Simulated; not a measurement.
A relaxation computed with an electronic-structure code, from input to last step.

```yaml
crystal:
  lattice:
    - [5.0389386892, -7.1360084117, 0.0177601485]
    - [5.0389386892, 7.1360084117, 0.0177601485]
    - [-1.1521078819, 0.0, 9.0059162221]
  atoms:
    - { symbol: Hf, position: [0.9536181326, 0.338684225, 0.6553769649] }
    - { symbol: Hf, position: [0.6977746148, 0.5847899567, 0.6584964535] }
    - { symbol: Hf, position: [0.4519291356, 0.8305180265, 0.6584573203] }
    - { symbol: Hf, position: [0.2059906664, 0.0865203291, 0.6554757597] }
    - { symbol: Hf, position: [0.292063082, 0.4248835386, 0.3494878431] }
    - { symbol: Hf, position: [0.0419462767, 0.6754012898, 0.3469611463] }
    - { symbol: Hf, position: [0.7913982727, 0.9242219035, 0.3491390158] }
    - { symbol: Hf, position: [0.5425188835, 0.1747414021, 0.3467718985] }
    - { symbol: S, position: [0.2514652694, 0.6332163058, 0.1766665823] }
    - { symbol: S, position: [0.0004608431, 0.8849603656, 0.1765118163] }
    - { symbol: S, position: [0.7536799496, 0.1332676128, 0.1756503787] }
    - { symbol: S, position: [0.5000242498, 0.3840244768, 0.1762201801] }
    - { symbol: S, position: [0.9514914471, 0.0885729349, 0.8056665313] }
    - { symbol: S, position: [0.747804931, 0.3772932408, 0.8306594908] }
    - { symbol: S, position: [0.4687413656, 0.6016223677, 0.8176865674] }
    - { symbol: S, position: [0.2440769475, 0.8804969298, 0.8300614501] }
    - { symbol: S, position: [0.0520410415, 0.184803775, 0.4501047835] }
    - { symbol: S, position: [0.8032822221, 0.4378001194, 0.4494282243] }
    - { symbol: S, position: [0.5529608169, 0.6857522808, 0.4486830448] }
    - { symbol: S, position: [0.3049442762, 0.9361237102, 0.4494173152] }
    - { symbol: S, position: [0.1885590621, 0.5749075014, 0.5522216831] }
    - { symbol: S, position: [0.9410366041, 0.8219516931, 0.5534667973] }
    - { symbol: S, position: [0.6889060417, 0.0738407974, 0.5533502692] }
    - { symbol: S, position: [0.442192838, 0.321470712, 0.5521309325] }
    - { symbol: S, position: [0.2151411679, 0.3479829485, 0.8115070183] }
    - { symbol: S, position: [0.9502470808, 0.5863462689, 0.8237883203] }
    - { symbol: S, position: [0.7047631067, 0.8376251403, 0.8263789534] }
    - { symbol: S, position: [0.4537001477, 0.0830325187, 0.8237702728] }
    - { symbol: S, position: [0.0424880445, 0.4268164468, 0.1764152242] }
    - { symbol: S, position: [0.7934180893, 0.677197599, 0.1773254614] }
    - { symbol: S, position: [0.5446652238, 0.926391445, 0.1768457573] }
    - { symbol: S, position: [0.2927998702, 0.1767782005, 0.1775676489] }
    - { symbol: H, position: [1.0002697419, 0.131446226, 0.9552345539] }
  host:
    lattice:
      - [5.0389386892, 0.0, 0.0177601485]
      - [0.0, 3.5680042058, 0.0]
      - [-1.1521078819, 0.0, 9.0059162221]
    atoms:
      - { symbol: Hf, position: [0.2838760505, 0.75, 0.652632909] }
      - { symbol: Hf, position: [0.7161239495, 0.25, 0.347367091] }
      - { symbol: S, position: [0.8856724312, 0.75, 0.1765573061] }
      - { symbol: S, position: [0.1143275688, 0.25, 0.8234426939] }
      - { symbol: S, position: [0.2381557473, 0.25, 0.4466707252] }
      - { symbol: S, position: [0.7618442527, 0.75, 0.5533292748] }
      - { symbol: S, position: [0.5294644247, 0.25, 0.823746507] }
      - { symbol: S, position: [0.4705355753, 0.75, 0.176253493] }
total_charge: 1
basis:
  ecutwfc: 420
  xc_grid: 2
kpoints:
  mp_grid: { grid: [2, 2, 2], shift: [0.5, 0.5, 0.5] }
hamiltonian:
  xc: pbesol
scf:
  occupations: { method: gaussian, width: 0.01 }
output:
  forces: true
  stress: false
  eigenvalues: true
  charged_corrections:
    defect_position: [0.875, 0.25, 0.975]
    epsilon: [[10.6802, 0.0, 0.0204], [0.0, 15.9023, 0.0], [0.0204, 0.0, 5.9803]]
relax:
  adjacent_minimum: "off"
  f_tol: 0.025
  max_steps: 45
```

```bash
dft run input.yaml --threads 4 --pin off --max-ram 10240MiB --backend cpu --events-out ev --progress --plain --runs-dir out
```

Theory: DFT PBEsol, scalar-relativistic, plane waves, PAW.

The cell holds a point defect: H interstitial, charge +1.

Of 6 frames 6 are shown, positions in Å and forces in eV/Å; the SCF threshold varies from step to step. The mark taken_back stands on steps that the optimiser undid.

```xyz
33
Lattice="5.0389 -7.1360 0.0178 5.0389 7.1360 0.0178 -1.1521 0.0000 9.0059" Properties=species:S:1:pos:R:3:forces:R:3 pbc="T T T" step=1 free_energy_over_end_meV_per_atom=1.28
Hf    5.7568   -4.3882    5.9252    0.0547    0.0066    0.2887
Hf    5.7041   -0.8063    5.9531    0.0148   -0.0103    0.2522
Hf    5.7036    2.7016    5.9528    0.0050   -0.0065    0.2508
Hf    0.7188   -0.8525    5.9084   -0.0363    0.1015    0.3094
Hf    3.2100    0.9478    3.1602   -0.0447    0.0490   -0.0114
Hf    3.2149    4.5203    3.1374   -0.0154    0.0310    0.0464
Hf    8.2427    0.9478    3.1748    0.0088    0.0002    0.0299
Hf    3.2147   -2.6245    3.1357    0.0236   -0.0580   -0.0046
S     4.2543    2.7242    1.6068   -0.1115   -0.0255   -0.0881
S     4.2582    6.3118    1.6054   -0.0826   -0.0072   -0.0781
S     4.2669   -4.4273    1.5976   -0.2042    0.0481   -0.0077
S     4.2516   -0.8278    1.6027   -0.0775    0.0067   -0.0833
S     4.3126   -6.1578    7.2742    0.1883   -0.2038    0.2727
S     4.7123   -2.6440    7.5008   -0.0181    0.0282   -0.0341
S     4.4514    0.9482    7.3830    0.0414    0.0016   -0.0215
S     4.7103    4.5415    7.4954    0.0047    0.0054   -0.0059
S     0.6749    0.9474    4.0578    0.0023    0.0031   -0.3068
S     5.7359   -2.6081    4.0696   -0.0103    0.0231   -0.3042
S     5.7249    0.9476    4.0628   -0.0124    0.0064   -0.3037
S     5.7359    4.5041    4.0695    0.0123   -0.0129   -0.3006
S     3.2108    2.7570    4.9868   -0.0061   -0.0022    0.1910
S     8.2459   -0.8498    5.0158   -0.0212   -0.0157    0.1717
S     3.2059   -4.3891    4.9970   -0.0182    0.0182    0.1514
S     3.2119   -0.8615    4.9860   -0.0129   -0.0027    0.1895
S     1.9026    0.9480    7.3184   -0.0664    0.0052   -0.0412
S     6.7937   -2.5968    7.4463    0.0224   -0.0036   -0.0070
S     6.8199    0.9481    7.4697   -0.0606    0.0223   -0.0099
S     1.7555   -2.6451    7.4283   -0.0063    0.0059   -0.0056
S     2.1615    2.7426    1.5971    0.1595   -0.0801   -0.0192
S     7.2060   -0.8294    1.6231    0.0926    0.0155   -0.0836
S     7.2088    2.7240    1.6188    0.1619    0.0084   -0.0761
S     2.1616   -0.8279    1.6075    0.0884    0.0112   -0.0726
H     4.6021   -6.1999    8.6229   -0.0751    0.0308   -0.2813
33
Lattice="5.0389 -7.1360 0.0178 5.0389 7.1360 0.0178 -1.1521 0.0000 9.0059" Properties=species:S:1:pos:R:3:forces:R:3 pbc="T T T" step=2 free_energy_over_end_meV_per_atom=0.63
Hf    5.7571   -4.3920    5.9493   -0.0139    0.0405   -0.0196
Hf    5.7080   -0.8017    5.9654   -0.0142   -0.0188   -0.0195
Hf    5.7060    2.7060    5.9684    0.0067    0.0276   -0.0242
Hf    0.7155   -0.8464    5.9219    0.0593   -0.0762   -0.0236
Hf    3.2055    0.9465    3.1654    0.0237    0.0178   -0.0052
Hf    3.2124    4.5176    3.1372    0.0152    0.0104    0.0005
Hf    8.2408    0.9482    3.1759   -0.0132    0.0176    0.0051
Hf    3.2150   -2.6181    3.1370   -0.0110   -0.0318    0.0073
S     4.2536    2.7119    1.5878   -0.0982    0.0268    0.0381
S     4.2565    6.3104    1.5838   -0.0783   -0.0037    0.0576
S     4.2568   -4.4153    1.5910   -0.0881    0.0013    0.0216
S     4.2494   -0.8216    1.5785   -0.0788   -0.0011    0.0602
S     4.3273   -6.2070    7.2934    0.0493    0.1271    0.1093
S     4.7118   -2.6335    7.5058   -0.0279   -0.0346   -0.0269
S     4.4574    0.9508    7.3919    0.0550   -0.0021   -0.0151
S     4.7096    4.5477    7.5072   -0.0032   -0.0398   -0.0405
S     0.6734    0.9528    4.0162    0.0091   -0.0081    0.2170
S     5.7333   -2.6108    4.0326    0.0174    0.0009    0.1764
S     5.7206    0.9539    4.0229    0.0182   -0.0193    0.2087
S     5.7367    4.5090    4.0273   -0.0319   -0.0076    0.1996
S     3.2094    2.7582    5.0231   -0.0001    0.0185   -0.2106
S     8.2413   -0.8550    5.0447    0.0121    0.0197   -0.2127
S     3.2046   -4.3830    5.0249    0.0080   -0.0253   -0.1471
S     3.2096   -0.8618    5.0241    0.0116   -0.0001   -0.2294
S     1.9061    0.9436    7.3273   -0.0811    0.0233   -0.0424
S     6.7949   -2.5924    7.4570    0.0137   -0.0211   -0.0309
S     6.8246    0.9511    7.4798   -0.0593   -0.0166   -0.0374
S     1.7547   -2.6371    7.4403   -0.0078   -0.0072   -0.0434
S     2.1686    2.7232    1.5854    0.0728    0.0058    0.0333
S     7.2106   -0.8274    1.5988    0.0678   -0.0020    0.0470
S     7.2086    2.7313    1.6038    0.1090   -0.0129    0.0262
S     2.1652   -0.8224    1.5833    0.0775   -0.0095    0.0479
H     4.5965   -6.2105    8.6395   -0.0194    0.0005   -0.1272
33
Lattice="5.0389 -7.1360 0.0178 5.0389 7.1360 0.0178 -1.1521 0.0000 9.0059" Properties=species:S:1:pos:R:3:forces:R:3 pbc="T T T" step=3 free_energy_over_end_meV_per_atom=0.04
Hf    5.7577   -4.3865    5.9458    0.0022   -0.0129    0.0147
Hf    5.7058   -0.8075    5.9670   -0.0052    0.0185    0.0130
Hf    5.7045    2.7021    5.9680   -0.0009    0.0031    0.0132
Hf    0.7179   -0.8513    5.9255    0.0175    0.0045    0.0169
Hf    3.2080    0.9497    3.1612   -0.0001   -0.0042    0.0297
Hf    3.2133    4.5219    3.1335    0.0064    0.0089    0.0377
Hf    8.2425    0.9504    3.1736   -0.0025   -0.0143    0.0414
Hf    3.2139   -2.6260    3.1348   -0.0039    0.0153    0.0324
S     4.2511    2.7190    1.5891   -0.0271    0.0050   -0.0016
S     4.2558    6.3137    1.5879   -0.0177   -0.0041    0.0083
S     4.2578   -4.4189    1.5876   -0.0331    0.0116    0.0138
S     4.2488   -0.8256    1.5883   -0.0243    0.0030   -0.0007
S     4.3264   -6.1883    7.2872    0.0388    0.0054    0.0744
S     4.7096   -2.6388    7.5079   -0.0150   -0.0078   -0.0248
S     4.4555    0.9473    7.3904    0.0265    0.0031   -0.0148
S     4.7089    4.5399    7.5053   -0.0106   -0.0073   -0.0176
S     0.6755    0.9502    4.0397   -0.0046    0.0005   -0.0208
S     5.7346   -2.6087    4.0465    0.0011   -0.0025    0.0019
S     5.7233    0.9479    4.0430   -0.0017    0.0069   -0.0125
S     5.7345    4.5050    4.0483    0.0005   -0.0025   -0.0144
S     3.2098    2.7618    5.0038    0.0006   -0.0062   -0.0113
S     8.2432   -0.8508    5.0281    0.0035   -0.0036   -0.0093
S     3.2047   -4.3876    5.0141    0.0006    0.0039   -0.0306
S     3.2103   -0.8630    5.0018   -0.0002    0.0000    0.0022
S     1.9012    0.9484    7.3238   -0.0227   -0.0028   -0.0182
S     6.7940   -2.5955    7.4589    0.0149   -0.0036   -0.0207
S     6.8214    0.9472    7.4774   -0.0310    0.0001   -0.0163
S     1.7546   -2.6444    7.4390    0.0075    0.0081   -0.0183
S     2.1685    2.7296    1.5870    0.0261   -0.0182    0.0084
S     7.2115   -0.8241    1.6029    0.0208   -0.0011    0.0008
S     7.2125    2.7266    1.6006    0.0325   -0.0052    0.0054
S     2.1667   -0.8258    1.5922    0.0204   -0.0018   -0.0022
H     4.5977   -6.1915    8.6305   -0.0196   -0.0001   -0.0800
33
Lattice="5.0389 -7.1360 0.0178 5.0389 7.1360 0.0178 -1.1521 0.0000 9.0059" Properties=species:S:1:pos:R:3:forces:R:3 pbc="T T T" step=4 free_energy_over_end_meV_per_atom=0.11 taken_back
Hf    5.7574   -4.3816    5.9427    0.0024   -0.0471    0.0240
Hf    5.7059   -0.8079    5.9634   -0.0059    0.0238    0.0186
Hf    5.7062    2.7007    5.9627   -0.0143    0.0041    0.0322
Hf    0.7199   -0.8554    5.9215   -0.0152    0.0296    0.0281
Hf    3.2076    0.9514    3.1626   -0.0053   -0.0104    0.0022
Hf    3.2131    4.5236    3.1385    0.0039    0.0103    0.0012
Hf    8.2420    0.9513    3.1767    0.0088   -0.0228    0.0139
Hf    3.2135   -2.6282    3.1382   -0.0072    0.0279    0.0008
S     4.2493    2.7238    1.5894   -0.0231   -0.0044    0.0033
S     4.2558    6.3156    1.5911   -0.0116   -0.0072    0.0084
S     4.2577   -4.4190    1.5888   -0.0302    0.0116    0.0174
S     4.2492   -0.8259    1.5923   -0.0223    0.0018   -0.0061
S     4.3406   -6.1880    7.2874   -0.0672   -0.0047    0.1315
S     4.7087   -2.6364    7.5045   -0.0078   -0.0074   -0.0141
S     4.4667    0.9467    7.3921   -0.0622    0.0052   -0.0220
S     4.7080    4.5349    7.4990    0.0081    0.0029   -0.0073
S     0.6755    0.9502    4.0407   -0.0052    0.0048   -0.0322
S     5.7343   -2.6073    4.0433    0.0038   -0.0035    0.0154
S     5.7230    0.9466    4.0400   -0.0018    0.0123   -0.0033
S     5.7340    4.5024    4.0453    0.0123    0.0024   -0.0104
S     3.2099    2.7612    5.0049    0.0003   -0.0074   -0.0054
S     8.2442   -0.8476    5.0311   -0.0008   -0.0183   -0.0202
S     3.2060   -4.3901    5.0185   -0.0059    0.0184   -0.0574
S     3.2106   -0.8616    5.0008    0.0010   -0.0034    0.0177
S     1.8856    0.9486    7.3227    0.0917   -0.0017   -0.0077
S     6.7942   -2.5930    7.4575    0.0035   -0.0065   -0.0144
S     6.8093    0.9462    7.4781    0.0826    0.0044   -0.0146
S     1.7550   -2.6467    7.4348   -0.0037    0.0072   -0.0021
S     2.1674    2.7324    1.5894    0.0252   -0.0223    0.0077
S     7.2123   -0.8239    1.6040    0.0203   -0.0022    0.0022
S     7.2130    2.7248    1.5994    0.0322    0.0006    0.0164
S     2.1678   -0.8272    1.5944    0.0132   -0.0004   -0.0071
H     4.5979   -6.1944    8.6350   -0.0194    0.0022   -0.1164
33
Lattice="5.0389 -7.1360 0.0178 5.0389 7.1360 0.0178 -1.1521 0.0000 9.0059" Properties=species:S:1:pos:R:3:forces:R:3 pbc="T T T" step=5 free_energy_over_end_meV_per_atom=0.01
Hf    5.7576   -4.3884    5.9430   -0.0010    0.0065    0.0144
Hf    5.7057   -0.8061    5.9649   -0.0003   -0.0005    0.0149
Hf    5.7051    2.7035    5.9654    0.0006    0.0026    0.0120
Hf    0.7187   -0.8506    5.9238    0.0009   -0.0014    0.0202
Hf    3.2080    0.9486    3.1646    0.0015    0.0053    0.0147
Hf    3.2135    4.5209    3.1383   -0.0008    0.0061    0.0190
Hf    8.2424    0.9488    3.1780   -0.0021   -0.0010    0.0210
Hf    3.2136   -2.6234    3.1387   -0.0003   -0.0050    0.0169
S     4.2489    2.7188    1.5920    0.0195    0.0052   -0.0118
S     4.2555    6.3121    1.5928    0.0120   -0.0001   -0.0063
S     4.2559   -4.4174    1.5940    0.0251    0.0062   -0.0069
S     4.2470   -0.8247    1.5898    0.0182    0.0014   -0.0076
S     4.3286   -6.1875    7.2861    0.0070   -0.0009    0.0302
S     4.7079   -2.6400    7.5005    0.0152   -0.0015   -0.0030
S     4.4582    0.9491    7.3871    0.0042   -0.0022    0.0043
S     4.7081    4.5396    7.5004    0.0075   -0.0038   -0.0025
S     0.6752    0.9491    4.0369   -0.0014   -0.0003   -0.0032
S     5.7347   -2.6089    4.0472    0.0008    0.0030   -0.0089
S     5.7231    0.9493    4.0417    0.0006   -0.0027   -0.0075
S     5.7348    4.5058    4.0468    0.0000   -0.0025   -0.0071
S     3.2100    2.7597    5.0048    0.0013    0.0000   -0.0114
S     8.2439   -0.8518    5.0301    0.0000    0.0019   -0.0098
S     3.2049   -4.3870    5.0126    0.0002   -0.0013   -0.0077
S     3.2104   -0.8619    5.0047    0.0010   -0.0017   -0.0112
S     1.8997    0.9481    7.3206   -0.0066    0.0006    0.0021
S     6.7948   -2.5964    7.4525   -0.0161   -0.0003    0.0021
S     6.8187    0.9486    7.4741   -0.0006   -0.0008    0.0019
S     1.7555   -2.6430    7.4347   -0.0087    0.0034    0.0007
S     2.1697    2.7272    1.5913   -0.0194   -0.0088   -0.0063
S     7.2136   -0.8258    1.6063   -0.0137   -0.0015   -0.0103
S     7.2148    2.7264    1.6057   -0.0251   -0.0042   -0.0123
S     2.1676   -0.8255    1.5936   -0.0148   -0.0034   -0.0093
H     4.5951   -6.1911    8.6279   -0.0048    0.0015   -0.0312
33
Lattice="5.0389 -7.1360 0.0178 5.0389 7.1360 0.0178 -1.1521 0.0000 9.0059" Properties=species:S:1:pos:R:3:forces:R:3 pbc="T T T" step=6 free_energy_over_end_meV_per_atom=0.00
Hf    5.7578   -4.3879    5.9439   -0.0013   -0.0001   -0.0027
Hf    5.7055   -0.8059    5.9664   -0.0002   -0.0024   -0.0025
Hf    5.7052    2.7032    5.9664    0.0010    0.0017   -0.0016
Hf    0.7189   -0.8508    5.9261   -0.0017   -0.0001   -0.0024
Hf    3.2085    0.9487    3.1645   -0.0001    0.0002    0.0034
Hf    3.2131    4.5214    3.1389    0.0002    0.0004    0.0020
Hf    8.2427    0.9487    3.1785   -0.0020   -0.0001    0.0050
Hf    3.2131   -2.6239    3.1390    0.0009   -0.0012    0.0018
S     4.2486    2.7214    1.5897   -0.0003    0.0001   -0.0013
S     4.2565    6.3131    1.5927   -0.0012   -0.0011   -0.0007
S     4.2570   -4.4157    1.5933   -0.0006    0.0016   -0.0012
S     4.2483   -0.8241    1.5895    0.0006   -0.0003   -0.0016
S     4.3286   -6.1874    7.2863   -0.0018   -0.0003   -0.0026
S     4.7077   -2.6406    7.5006   -0.0005   -0.0004   -0.0004
S     4.4584    0.9486    7.3885    0.0001    0.0004    0.0009
S     4.7076    4.5380    7.5005   -0.0003    0.0008   -0.0004
S     0.6754    0.9487    4.0374    0.0007   -0.0002    0.0014
S     5.7345   -2.6083    4.0470    0.0005    0.0006   -0.0002
S     5.7233    0.9488    4.0413   -0.0006   -0.0006    0.0011
S     5.7345    4.5055    4.0469    0.0003    0.0003    0.0002
S     3.2102    2.7596    5.0039    0.0007   -0.0010   -0.0010
S     8.2439   -0.8516    5.0297   -0.0002    0.0014   -0.0006
S     3.2048   -4.3872    5.0121    0.0008   -0.0003   -0.0008
S     3.2104   -0.8621    5.0039   -0.0005    0.0012   -0.0005
S     1.8992    0.9487    7.3219   -0.0005   -0.0001   -0.0001
S     6.7938   -2.5961    7.4538    0.0002    0.0005    0.0016
S     6.8187    0.9485    7.4748    0.0031    0.0008    0.0025
S     1.7547   -2.6427    7.4362    0.0006   -0.0004    0.0012
S     2.1684    2.7246    1.5912    0.0020   -0.0001   -0.0013
S     7.2140   -0.8266    1.6043    0.0005   -0.0003   -0.0018
S     7.2147    2.7245    1.6038   -0.0016   -0.0009   -0.0014
S     2.1681   -0.8270    1.5915    0.0009   -0.0003   -0.0012
H     4.5953   -6.1879    8.6265    0.0004    0.0002    0.0047
```

The run took 2.3 min on 4 threads of Arm Neoverse V2, on a shared host, peak memory 2.6 GiB.

Spin–orbit coupling is left out, which can shift energies with elements as heavy as these.